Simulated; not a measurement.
# YCo5 (P6/mmm): notebook, part 2 of 2

Earlier steps stand in the parts before.

### Step 4. Single point, PBE, collinear spin, ferromagnetic start

The input, input.yaml:

```yaml
crystal:
  lattice:
    - [4.942, 0.0, 0.0]
    - [-2.471, 4.2798975455, 0.0]
    - [0.0, 0.0, 3.976]
  atoms:
    - { symbol: "Y", position: [0.0, 0.0, 0.0] }
    - { symbol: Co, position: [0.0, 0.5, 0.5], spin: 1.0 }
    - { symbol: Co, position: [0.5, 0.5, 0.5], spin: 1.0 }
    - { symbol: Co, position: [0.5, 0.0, 0.5], spin: 1.0 }
    - { symbol: Co, position: [0.6666666667, 0.3333333333, 0.0], spin: 1.0 }
    - { symbol: Co, position: [0.3333333333, 0.6666666667, 0.0], spin: 1.0 }
hamiltonian:
  xc: pbe
  pseudopotentials: { kind: paw }
magnetization:
  spin_polarized: true
  initial_magnetization: 5.0
  spin_locking: { lock_magnetization: hard }
kpoints:
  mp_grid: { grid: [5, 5, 6] }
scf:
  occupations: { method: fermi_dirac, width: 0.05 }
  lower_state_search: "off"
output:
  forces: true
  stress: true
  eigenvalues: true
  write_density: true
  write_potential: true
  elf: true
  volumetric_format: npy
```

Potentials or basis: built-in PAW.

Started as:

```
> dft run input.yaml --threads 2 --pin off --max-ram 5632MiB --backend cpu --events-out ev --progress --plain --runs-dir out
```

Output:

```text
Warning: output.stress: scf.convergence.dr2_threshold = 1e-7 eV (the SCF's general default) is looser than the 6e-10 eV advised for a printed stress (1e-10 eV for each atom of the cell: 6). What an SCF threshold leaves in a stress goes as its square root, and in the free energy as the threshold itself, and one threshold admits the most on a small cell: of the crystals measured, under no hybrid functional and no lock of the moments, on runs that ended without the residual-converged pass, on stresses that held no estimate of that error, the worst erred by over 100 MPa in a component at 1e-7 eV an atom and by under 5 at 1e-10. Set scf.convergence.dr2_threshold to 6e-10 eV or tighter. The threshold is an SCF's pass mark: one that does not reach it within its budget of iterations ends unconverged, or closes short of it on a stop that the run arms, and scf.convergence.dr2_threshold's page says what that costs each kind of run
[... 96 lines left out ...]
  k-point 19 ↓: bands = ["-78.6881", "-78.6818", "-78.6695", "-78.5923", "-78.5914", "-42.2069", "-42.1560", "-42.0456", "-42.0383", "-42.0347", "-42.0106", "-41.9721", "-41.9677", "-41.8698", "-41.8323", "-41.8194", "-41.8140", "-41.8118", "-41.8112", "-41.8051", "-26.3713", "-6.5281", "-6.4700", "-6.4588", "11.0355", "11.6534", "11.7198", "11.8438", "12.4714", "12.6056", "13.3573", "13.3612", "13.5382", "13.5982", "13.6742", "14.0290", "14.0689", "14.1326", "14.1771", "14.3736", "14.4314", "14.5390", "15.0622", "15.4024", "15.4886", "15.5834", "15.6741", "15.7739", "15.9249", "16.0526", "16.4055", "16.5664", "16.7252", "17.3786", "17.6975", "19.1191", "19.5019", "19.7612", "20.5665", "20.8777", "24.5762"]
```

rho_z.tsv:

```text
# z_ang	rho[e/angstrom^3]	rho_spin[e/angstrom^3]
# format = dft-planar-average/11
# lattice	4.942000000	0.000000000	0.000000000
# lattice	-2.471000000	4.279897546	0.000000000
# lattice	0.000000000	0.000000000	3.976000000
# sites	6
# site	39	0.000000000	0.000000000	0.000000000
# site	27	-1.235500000	2.139948773	1.988000000
# site	27	1.235500000	2.139948773	1.988000000
# site	27	2.471000000	0.000000000	1.988000000
# site	27	2.471000000	1.426632515	0.000000000
# site	27	-0.000000000	2.853265030	0.000000000
0.000000	2.528371e0	1.708237e-1
0.147259	2.182091e0	1.366691e-1
0.294519	1.481609e0	7.382348e-2
0.441778	9.018797e-1	2.977456e-2
0.589037	5.559978e-1	6.892623e-3
0.736296	3.731783e-1	-4.951541e-3
[... 19 lines left out ...]
3.681481	1.481609e0	7.382348e-2
3.828741	2.182091e0	1.366691e-1
```

Run time: 20 s. Hardware: 2 threads of Arm Neoverse V1, shared host; peak memory 0.48 GiB.

What came out:

```
Free energy     : -29479.7926 eV
Pressure        : -5.8 GPa
Net moment      : 5.00 μB per cell
Absolute moment : 6.42 μB per cell
Site moments    : Y -0.16; Co +1.10, +1.19 μB
```

Caveat: the total moment is fixed, so each spin has its own Fermi level; the thresholds are loose for stress.

### Step 5. Single point, PBE, collinear spin, ferromagnetic start

The input, input.yaml:

```yaml
crystal:
  lattice:
    - [4.942, 0.0, 0.0]
    - [-2.471, 4.2798975455, 0.0]
    - [0.0, 0.0, 3.976]
  atoms:
    - { symbol: "Y", position: [0.0, 0.0, 0.0] }
    - { symbol: Co, position: [0.0, 0.5, 0.5], spin: 1.5 }
    - { symbol: Co, position: [0.5, 0.5, 0.5], spin: 1.5 }
    - { symbol: Co, position: [0.5, 0.0, 0.5], spin: 1.5 }
    - { symbol: Co, position: [0.6666666667, 0.3333333333, 0.0], spin: 1.5 }
    - { symbol: Co, position: [0.3333333333, 0.6666666667, 0.0], spin: 1.5 }
hamiltonian:
  xc: pbe
  pseudopotentials: { kind: paw }
magnetization:
  spin_polarized: true
  initial_magnetization: 7.5
  spin_locking: { lock_magnetization: hard }
kpoints:
  mp_grid: { grid: [5, 5, 6] }
scf:
  occupations: { method: fermi_dirac, width: 0.05 }
  lower_state_search: "off"
output:
  forces: true
  stress: true
  eigenvalues: true
```

Potentials or basis: built-in PAW.

Started as:

```
> dft run input.yaml --threads 2 --pin off --max-ram 5632MiB --backend cpu --events-out ev --progress --plain --runs-dir out
```

Output:

```text
Warning: output.stress: scf.convergence.dr2_threshold = 1e-7 eV (the SCF's general default) is looser than the 6e-10 eV advised for a printed stress (1e-10 eV for each atom of the cell: 6). What an SCF threshold leaves in a stress goes as its square root, and in the free energy as the threshold itself, and one threshold admits the most on a small cell: of the crystals measured, under no hybrid functional and no lock of the moments, on runs that ended without the residual-converged pass, on stresses that held no estimate of that error, the worst erred by over 100 MPa in a component at 1e-7 eV an atom and by under 5 at 1e-10. Set scf.convergence.dr2_threshold to 6e-10 eV or tighter. The threshold is an SCF's pass mark: one that does not reach it within its budget of iterations ends unconverged, or closes short of it on a stop that the run arms, and scf.convergence.dr2_threshold's page says what that costs each kind of run
[... 90 lines left out ...]
  k-point 19 ↓: bands = ["-78.4184", "-78.4175", "-78.4111", "-78.4048", "-78.3925", "-41.8890", "-41.8451", "-41.8152", "-41.7936", "-41.7801", "-41.7053", "-41.6937", "-41.6846", "-41.6802", "-41.6620", "-41.6571", "-41.6460", "-41.6448", "-41.6239", "-41.6210", "-26.2927", "-6.4499", "-6.4025", "-6.3911", "11.0801", "11.7460", "11.7730", "11.9140", "12.5692", "12.7034", "13.5046", "13.5460", "13.7020", "13.7637", "13.8670", "14.1362", "14.1997", "14.2667", "14.3017", "14.4837", "14.5406", "14.7141", "15.3339", "15.5965", "15.6776", "15.7080", "15.8501", "15.9697", "16.1956", "16.2459", "16.6201", "16.7873", "16.9259", "17.5109", "17.8247", "19.2139", "19.5792", "19.8341", "20.6583", "20.9520", "24.6521", "25.3662", "25.4517"]
```

It took 12 s on 2 threads of Arm Neoverse V1, shared host; peak memory 0.47 GiB.

What came out:

| Property | Result |
| --- | --- |
| Free energy | -29480.1020 eV |
| Pressure | -1.7 GPa |
| Net moment | 7.50 μB per cell |
| Absolute moment | 8.98 μB per cell |
| Site moments | Y -0.18; Co +1.66, +1.62 μB |

Caveat: the total moment is fixed, so each spin has its own Fermi level; the thresholds are loose for stress.

### Step 6. Single point, PBE, collinear spin, ferromagnetic start

The input, input.yaml:

```yaml
crystal:
  lattice:
    - [4.942, 0.0, 0.0]
    - [-2.471, 4.2798975455, 0.0]
    - [0.0, 0.0, 3.976]
  atoms:
    - { symbol: "Y", position: [0.0, 0.0, 0.0] }
    - { symbol: Co, position: [0.0, 0.5, 0.5], spin: 2.0 }
    - { symbol: Co, position: [0.5, 0.5, 0.5], spin: 2.0 }
    - { symbol: Co, position: [0.5, 0.0, 0.5], spin: 2.0 }
    - { symbol: Co, position: [0.6666666667, 0.3333333333, 0.0], spin: 2.0 }
    - { symbol: Co, position: [0.3333333333, 0.6666666667, 0.0], spin: 2.0 }
hamiltonian:
  xc: pbe
  pseudopotentials: { kind: paw }
magnetization:
  spin_polarized: true
  initial_magnetization: 10.0
  spin_locking: { lock_magnetization: hard }
kpoints:
  mp_grid: { grid: [5, 5, 6] }
scf:
  occupations: { method: fermi_dirac, width: 0.05 }
  lower_state_search: "off"
output:
  forces: true
  stress: true
  eigenvalues: true
```

Potentials or basis: built-in PAW.

Started as:

```
> dft run input.yaml --threads 2 --pin off --max-ram 5632MiB --backend cpu --events-out ev --progress --plain --runs-dir out
```

Output:

```text
Warning: output.stress: scf.convergence.dr2_threshold = 1e-7 eV (the SCF's general default) is looser than the 6e-10 eV advised for a printed stress (1e-10 eV for each atom of the cell: 6). What an SCF threshold leaves in a stress goes as its square root, and in the free energy as the threshold itself, and one threshold admits the most on a small cell: of the crystals measured, under no hybrid functional and no lock of the moments, on runs that ended without the residual-converged pass, on stresses that held no estimate of that error, the worst erred by over 100 MPa in a component at 1e-7 eV an atom and by under 5 at 1e-10. Set scf.convergence.dr2_threshold to 6e-10 eV or tighter. The threshold is an SCF's pass mark: one that does not reach it within its budget of iterations ends unconverged, or closes short of it on a stop that the run arms, and scf.convergence.dr2_threshold's page says what that costs each kind of run
[... 88 lines left out ...]
  k-point 19 ↓: bands = ["-78.5608", "-78.5599", "-78.4502", "-78.4438", "-78.4316", "-41.9554", "-41.9210", "-41.9203", "-41.8968", "-41.8814", "-41.8436", "-41.7731", "-41.7465", "-41.7450", "-41.7152", "-41.7087", "-41.7074", "-41.7010", "-41.6773", "-41.6729", "-25.9774", "-6.1423", "-6.0803", "-6.0687", "11.1115", "11.7905", "11.8027", "11.9634", "12.5680", "12.7745", "13.5033", "13.5108", "13.6564", "13.7544", "13.8371", "14.1133", "14.1804", "14.3032", "14.3050", "14.5155", "14.5548", "14.6909", "15.2931", "15.5676", "15.5784", "15.6338", "15.8092", "15.9210", "16.1643", "16.1744", "16.5590", "16.7704", "16.9519", "17.5613", "17.8514", "19.3513", "19.7833", "20.0408", "20.8456", "21.2542", "24.7703", "25.5003", "25.5516", "26.3625"]
```

It took 11 s on 2 threads of Arm Neoverse V1, shared host; peak memory 0.47 GiB.

What came out:

| Item | Value |
| --- | --- |
| Free energy | -29479.2162 eV |
| Pressure | 3.4 GPa |
| Net moment | 10.00 μB per cell |
| Absolute moment | 10.21 μB per cell |
| Site moments | Y +0.02; Co +2.00, +1.96 μB |

Stress tensor (GPa, compression positive):
```
3.98 0.00 0.00
0.00 3.98 0.00
0.00 0.00 2.18
```

Caveat: the total moment is fixed, so each spin has its own Fermi level; the thresholds are loose for stress.

### Step 7. Overview

```csv
spin,fixed moment (μB),pressure (GPa),moment (μB)
"collinear, program default start",0.0,-9.2,0.00
"collinear, ferromagnetic start",2.5,-8.1,2.50
"collinear, ferromagnetic start",5.0,-5.8,5.00
"collinear, ferromagnetic start",7.5,-1.7,7.50
"collinear, ferromagnetic start",10.0,3.4,10.00
```

Alike in all rows: task single point; level PBE; potentials or basis built-in PAW; cell as given; k mesh 5 × 5 × 6; cutoff (eV) 420; smearing fermi-dirac 0.05 eV.

Caveats: the total moment is fixed, so each spin has its own Fermi level; the thresholds are loose for stress.

Total energies depend on the potentials used, so only differences within one code and one set of settings carry meaning.
